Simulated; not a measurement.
# SnS2 (Berndtite-2T) (P-3m1): notebook, part 2 of 2

Earlier steps stand in the parts before.

## Step 3: Electron localisation function, PBE, spin-orbit coupling, no magnetisation

input.yaml

```yaml
crystal:
  lattice:
    - [3.639, 0.0, 0.0]
    - [-1.8195, 3.1514664444, 0.0]
    - [0.0, 0.0, 5.868]
  atoms:
    - { symbol: Sn, position: [0.0, 0.0, 0.0] }
    - { symbol: S, position: [0.6666666667, 0.3333333333, 0.75] }
    - { symbol: S, position: [0.3333333333, 0.6666666667, 0.25] }
hamiltonian:
  xc: pbe
  pseudopotentials: { kind: paw_fr }
magnetization:
  noncollinear: true
  spin_orbit: true
kpoints:
  mp_grid: { grid: [8, 8, 5] }
scf:
  occupations: { method: fixed }
output:
  forces: true
  stress: true
  eigenvalues: true
  write_density: true
  write_potential: true
  elf: true
  volumetric_format: npy
```

Potentials or basis: built-in PAW.

Command:

```bash
dft run input.yaml --threads 2 --pin off --max-ram 5120MiB --backend cpu --events-out ev --progress --plain --runs-dir out
```

It took 9.3 s on 2 threads of Arm Neoverse V2, shared host; peak memory 0.52 GiB.

Results (log left out):

| Item | Value |
| --- | --- |
| Free energy | -7831.5472 eV |
| Pressure | 4.3 GPa |
| Largest force | 0.245 eV/Å |
| Band gap on the k mesh | 1.46 eV, indirect (least direct gap 1.95 eV) |

Forces in eV/Å, atoms in the order of the input:
```
Sn   0.000  0.000  0.000
S    0.000  0.000 -0.245
S    0.000  0.000  0.245
```

Stress tensor (GPa, compression positive):
```
4.39 0.00 0.00
0.00 4.39 0.00
0.00 0.00 4.01
```

Levels at points of the mesh, in eV from the valence-band top:
| k point | band 23 | band 24 | band 25 | band 26 | band 27 | band 28 | band 29 | band 30 |
| --- | --- | --- | --- | --- | --- | --- | --- | --- |
| (0.00, 0.00, 0.00) | -0.36 | -0.36 | 0.00 | 0.00 | 1.97 | 1.97 | 3.61 | 3.61 |
| (0.00, -0.50, 0.00) | -1.06 | -1.06 | -0.31 | -0.31 | 1.72 | 1.72 | 4.45 | 4.45 |

Caveat: odd divisions of the mesh miss points on the zone boundary, where band edges often lie, so the gap on the mesh can be too wide; this functional lacks dispersion, which binds the layers, so the pressure and a relaxed spacing across them are unreliable.

## Step 4: Single point, PBE

input.yaml

```yaml
crystal:
  lattice:
    - [3.639, 0.0, 0.0]
    - [-1.8195, 3.1514664444, 0.0]
    - [0.0, 0.0, 5.868]
  atoms:
    - { symbol: Sn, position: [0.0, 0.0, 0.0] }
    - { symbol: S, position: [0.6666666667, 0.3333333333, 0.75] }
    - { symbol: S, position: [0.3333333333, 0.6666666667, 0.25] }
hamiltonian:
  xc: pbe
  pseudopotentials: { kind: paw, source: jth }
kpoints:
  mp_grid: { grid: [8, 8, 5] }
scf:
  occupations: { method: fermi_dirac, width: 0.15 }
output:
  forces: true
  stress: true
  eigenvalues: true
```

Potentials or basis: JTH PAW.

Command:

```bash
dft run input.yaml --threads 2 --pin off --max-ram 5120MiB --backend cpu --events-out ev --progress --plain --runs-dir out
```

Run time: 67 s. Hardware: 2 threads of Arm Neoverse V2, shared host; peak memory 3.9 GiB.

The run converged. Its results:

```
Free energy            : -7819.4227 eV
Pressure               : 4.3 GPa
Largest force          : 0.245 eV/Å
Band gap on the k mesh : 1.47 eV, indirect (least direct gap 1.94 eV)
```

Forces on the atoms (eV/Å):
```
Sn   0.000  0.000  0.000
S    0.000  0.000 -0.245
S    0.000  0.000  0.245
```

Stress tensor (GPa, compression positive):
```
4.45 0.00 0.00
0.00 4.45 0.00
0.00 0.00 4.00
```

Levels at points of the mesh, in eV from the valence-band top:
```csv
k point,band 10,band 11,band 12,band 13,band 14,band 15,band 16,band 17
"(0.00, 0.00, 0.00)",-0.65,-0.36,-0.36,0.00,1.98,3.65,5.44,5.44
"(0.00, -0.50, 0.00)",-2.76,-2.57,-1.04,-0.29,1.73,4.47,5.93,6.12
```

Caveat: odd divisions of the mesh miss points on the zone boundary, where band edges often lie, so the gap on the mesh can be too wide; spin-orbit coupling is left out, which moves the levels of the heavy elements; this functional lacks dispersion, which binds the layers, so the pressure and a relaxed spacing across them are unreliable. A k mesh can miss the band edges.

## Step 5: Electron localisation function, PBE0+D3(BJ)

input.yaml

```yaml
crystal:
  lattice: { a: 3.639, b: 3.639, c: 5.868, alpha: 90.0, beta: 90.0, gamma: 120.0 }
  space_group: 164
  reduce_to_primitive: true
  atoms:
    - { symbol: Sn, wyckoff: "1a", position: [0.0, 0.0, 0.0] }
    - { symbol: S, wyckoff: "2d", position: [0.6666666667, 0.3333333333, 0.75] }
hamiltonian:
  xc: pbe0
  pseudopotentials: { kind: paw }
  dispersion: d3bj
kpoints:
  mp_grid: { grid: [5, 5, 3] }
scf:
  occupations: { method: methfessel_paxton, width: 0.1 }
output:
  forces: true
  stress: true
  eigenvalues: true
  write_density: true
  write_potential: true
  elf: true
  volumetric_format: npy
```

Potentials or basis: built-in PAW.

Command:

```bash
dft run input.yaml --threads 2 --pin off --max-ram 5120MiB --backend cpu --events-out ev --progress --plain --runs-dir out
```

Run time: 14 s. Hardware: 2 threads of Arm Neoverse V2, shared host; peak memory 0.98 GiB.

Results (log left out):

| Property | Result |
| --- | --- |
| Free energy | -7835.3254 eV |
| Pressure | -1.7 GPa |
| Largest force | 0.262 eV/Å |
| Band gap on the k mesh | 3.07 eV, indirect (least direct gap 3.59 eV) |

Forces in eV/Å, atoms in the order of the input:
```
Sn   0.000  0.000  0.000
S    0.000  0.000  0.262
S    0.000  0.000 -0.262
```

Stress tensor (GPa, compression positive):
```
-1.42  0.00  0.00
 0.00 -1.42  0.00
 0.00  0.00 -2.16
```

Levels at points of the mesh, in eV from the valence-band top:
| k point | band 10 | band 11 | band 12 | band 13 | band 14 | band 15 | band 16 | band 17 |
| --- | --- | --- | --- | --- | --- | --- | --- | --- |
| (0.00, 0.00, 0.00) | -0.67 | -0.33 | -0.33 | 0.00 | 3.64 | 5.34 | 7.32 | 7.32 |

Caveat: odd divisions of the mesh miss points on the zone boundary, where band edges often lie, so the gap on the mesh can be too wide; spin-orbit coupling is left out, which moves the levels of the heavy elements; the PAW data sets come from PBE, with cores solved anew for the run's functional, which leaves a small shift of forces and pressure; the thresholds are loose for stress. A k mesh can miss the band edges.

## Step 6: Single point, PBE

input.yaml

```yaml
crystal:
  lattice: { a: 3.639, b: 3.639, c: 5.868, alpha: 90.0, beta: 90.0, gamma: 120.0 }
  space_group: 164
  reduce_to_primitive: true
  atoms:
    - { symbol: Sn, wyckoff: "1a", position: [0.0, 0.0, 0.0] }
    - { symbol: S, wyckoff: "2d", position: [0.6666666667, 0.3333333333, 0.75] }
hamiltonian:
  xc: pbe
  pseudopotentials: { kind: paw, source: jth }
kpoints:
  mp_grid: { grid: [8, 8, 5] }
scf:
  occupations: { method: fermi_dirac, width: 0.15 }
output:
  forces: true
  stress: true
  eigenvalues: true
```

Potentials or basis: JTH PAW.

Command:

```bash
dft run input.yaml --threads 2 --pin off --max-ram 5120MiB --backend cpu --events-out ev --progress --plain --runs-dir out
```

It took 67 s on 2 threads of Arm Neoverse V2, shared host; peak memory 3.9 GiB.

It converged, with:

- Free energy: -7819.4227 eV
- Pressure: 4.3 GPa
- Largest force: 0.245 eV/Å
- Band gap on the k mesh: 1.47 eV, indirect (least direct gap 1.94 eV)

Forces on the atoms (eV/Å):
```
Sn   0.000  0.000  0.000
S    0.000  0.000 -0.245
S    0.000  0.000  0.245
```

Stress tensor (GPa, compression positive):
```
4.45 0.00 0.00
0.00 4.45 0.00
0.00 0.00 4.00
```

Levels at points of the mesh, in eV from the valence-band top:
| k point | band 9 | band 10 | band 11 | band 12 | band 13 | band 14 | band 15 | band 16 | band 17 |
| --- | --- | --- | --- | --- | --- | --- | --- | --- | --- |
| (0.00, 0.00, 0.00) | -0.65 | -0.65 | -0.36 | -0.36 | 0.00 | 1.98 | 3.65 | 5.44 | 5.44 |
| (0.00, -0.50, 0.00) | -4.40 | -2.76 | -2.57 | -1.04 | -0.29 | 1.73 | 4.47 | 5.93 | 6.12 |

Caveat: odd divisions of the mesh miss points on the zone boundary, where band edges often lie, so the gap on the mesh can be too wide; spin-orbit coupling is left out, which moves the levels of the heavy elements; this functional lacks dispersion, which binds the layers, so the pressure and a relaxed spacing across them are unreliable.

## Step 7: For comparison

An earlier run on the cell as given: functional PBE; potentials or basis built-in PAW; cutoff 420 eV (not typed: the program's choice for these potentials); k mesh 8 × 8 × 5; occupations fermi-dirac, width 0.05 eV; no spin polarisation.

* Pressure: 4.3 GPa
* Largest force: 0.248 eV/Å
* Band gap on the k mesh: 1.46 eV, indirect (least direct gap 1.95 eV)

## Step 8: The runs side by side

```csv
task,level,potentials or basis,spin,cell,k mesh,cutoff (eV),smearing,gap on the mesh (eV),pressure (GPa),largest force (eV/Å)
relaxation of cell and atoms,PBEsol,PseudoDojo standard (PBEsol files),off,relaxed,8 × 8 × 5,980,cold 0.15 eV,1.45,0.0,-
electron localisation function,PBE,built-in PAW,"SOC, no magnetisation",as given,8 × 8 × 5,420,fixed,1.46,4.3,0.24
single point,PBE,JTH PAW,off,as given,8 × 8 × 5,6600,fermi-dirac 0.15 eV,1.47,4.3,0.24
electron localisation function,PBE0+D3(BJ),built-in PAW,off,as given,5 × 5 × 3,420,methfessel-paxton 0.1 eV,3.07,-1.7,0.26
single point,PBE,built-in PAW,off,as given,8 × 8 × 5,420,fermi-dirac 0.05 eV,1.46,4.3,0.25
```

Caveats: odd divisions of the mesh miss points on the zone boundary, where band edges often lie, so the gap on the mesh can be too wide; spin-orbit coupling is left out, which moves the levels of the heavy elements (some runs); this functional lacks dispersion, which binds the layers, so the pressure and a relaxed spacing across them are unreliable (some runs); the plane-wave basis is chosen anew once the cell has moved, so the energies of steps on either side of that aren't comparable (some runs); the PAW data sets come from PBE, with cores solved anew for the run's functional, which leaves a small shift of forces and pressure (some runs); the thresholds are loose for stress (some runs).

Total energies depend on the potentials used, so only differences within one code and one set of settings carry meaning.
